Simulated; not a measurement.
Superlattices of relaxed bulk HfC (Fm-3m, 12.58 Å³/atom, gap on the mesh 0.00 eV) and ZrC in the same structure; m/n counts planes of the exchanged element, first for HfC. Cell and atoms are relaxed, and the formation energy counts from both relaxed end members.

The calculation used DFT PBE, scalar-relativistic, plane waves, PAW.

Plane waves to 420 eV, a k mesh through Γ of 10×10×4 on the computed 12-atom cell and Gaussian smearing (0.10 eV); no spin polarisation.

Start (3/3 along [001]):

```
CELL_PARAMETERS angstrom
3.30937 0.00000 0.00000
0.00000 3.30937 0.00000
0.00000 0.00000 14.04045
ATOMIC_POSITIONS crystal
C 0.00000 0.00000 0.00000
C 0.50000 0.50000 0.16667
Hf 0.00000 0.00000 0.16667
Hf 0.50000 0.50000 0.00000
C 0.00000 0.00000 0.33333
C 0.50000 0.50000 0.50000
Zr 0.00000 0.00000 0.50000
Hf 0.50000 0.50000 0.33333
C 0.00000 0.00000 0.66667
C 0.50000 0.50000 0.83333
Zr 0.00000 0.00000 0.83333
Zr 0.50000 0.50000 0.66667
```

Question: Give the relaxed structure and its energy.

Answer: The free energy falls by 1 meV/atom.

| Quantity | Value |
| --- | --- |
| formation energy (meV/atom) | 2.2 |
| volume (Å³/atom) | 12.82 |
| gap on the mesh (eV) | 0 |

Relaxed structure:
```xyz
12
Lattice="3.3098 0.0000 0.0000 0.0000 3.3098 0.0000 0.0000 0.0000 14.0385" Properties=species:S:1:pos:R:3 pbc="T T T"
C     0.0000    0.0000    0.0248
C     1.6549    1.6549    2.3397
Hf    0.0000    0.0000    2.3397
Hf    1.6549    1.6549    0.0197
C     0.0000    0.0000    4.6547
C     1.6549    1.6549    6.9930
Zr    0.0000    0.0000    6.9998
Hf    1.6549    1.6549    4.6598
C     0.0000    0.0000    9.3590
C     1.6549    1.6549   11.7249
Zr    0.0000    0.0000   11.7181
Zr    1.6549    1.6549    9.3590
```

Spin-orbit coupling is left out, which matters for the bands of heavy elements.

Small energy differences in metals hang on the k mesh (about 10 mJ/m² or 1 to 2 meV/atom on the mesh of the relaxation).

It took 2.6 min on 2 threads of Intel(R) Xeon(R) Platinum 8375C CPU @ 2.90GHz (Ice Lake), on a shared host, peak memory 1 GiB.